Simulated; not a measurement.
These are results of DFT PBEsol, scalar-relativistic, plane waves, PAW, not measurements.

Plane waves to 420 eV, a k mesh through Γ of 9×9×2 on the computed 3-atom cell and Gaussian smearing (0.02 eV); no spin polarisation.

Structure with the computed forces (eV/Å) in the last three columns:

```xyz
3
Lattice="3.5640 0.0000 0.0000 -1.7820 3.0865 0.0000 0.0000 0.0000 17.0109" Properties=species:S:1:pos:R:3:forces:R:3 pbc="T T T" pressure_GPa=-1.48
Te    0.0000    2.0577   15.2020    0.0000    0.0000    0.3690
Te    0.0000    2.0577    1.8089    0.0000    0.0000   -0.3690
W     0.0000    0.0000    0.0000    0.0000    0.0000    0.0000
```

Stress tensor (GPa, compression positive):

```
-1.64  0.00  0.00
 0.00 -1.64  0.00
 0.00  0.00 -1.14
```

Spin–orbit coupling is left out, which can shift energies with elements as heavy as these. 

This form isn't the usual stable structure of the compound.

Time and hardware: the PBEsol single point behind this (3 atoms in its input) took 6.5 s of wall time on one thread (processor not recorded). The program was a development build.
